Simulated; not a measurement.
Input deck for the program, then the block of the output on the nuclei.

The start is a structure deposited in the COD.

```yaml
crystal:
  lattice:
    - [2.9, 0.0, 0.0]
    - [-1.45, 2.511473671, 0.0]
    - [0.0, 0.0, 4.88]
  atoms:
    - { symbol: Au, position: [0.3333333333, 0.6666666667, 0.75] }
    - { symbol: Au, position: [0.6666666667, 0.3333333333, 0.25] }
kpoints:
  mp_grid: { grid: [18, 18, 10] }
scf:
  occupations: { method: fermi_dirac, width: 0.05 }
hamiltonian:
  xc: pbe
  pseudopotentials: { kind: paw }
output:
  forces: true
  stress: true
  populations: true
  efg: { quadrupole_moments_barn: { Au: 0.547 }, contact_densities: true }
relax:
  f_tol: 0.02
  max_steps: 60
```

```sh
dft run input.yaml --threads 1 --pin off --max-ram 3072MiB --backend cpu --events-out ev --progress --plain --runs-dir out
```

The run relaxes the ions first, and the block belongs to the relaxed positions.

Of the output, the block on the nuclei alone is shown; the set-up, the SCF iterations, energies, forces and stress are cut. One atom of each set with nearly equal values is shown.

```
--- PAW observables at the nuclei: V_zz in 10²¹ V/m², potentials from the cell's mean, atoms counted from 1 ---
  atom   1  Au V_zz =    +1.136141   η = 0.0000   by run symmetry: allowed   C_q = +15.0271 MHz
            electrostatic potential = -16461.968432 V   contact ρ = 13078486.705530 e/Å³
```

The relaxation (1 step) took 12 s of wall time (12 s of CPU time) and 0.47 GiB at its peak, on 1 thread of Arm Neoverse V1 (aarch64; 8 cores open to the job, memory cap 3.0 GiB, no GPU), a shared host with a load of 0.5 a core.

The run finds no gap above 0.1 eV (a metal, or nearly one), so the gradients can move by 10 % or more with the k-mesh. Spin–orbit coupling is left out, which by the program's warning shifts gradients at and beside heavy atoms such as Au by some per cent, and by up to a factor of two.
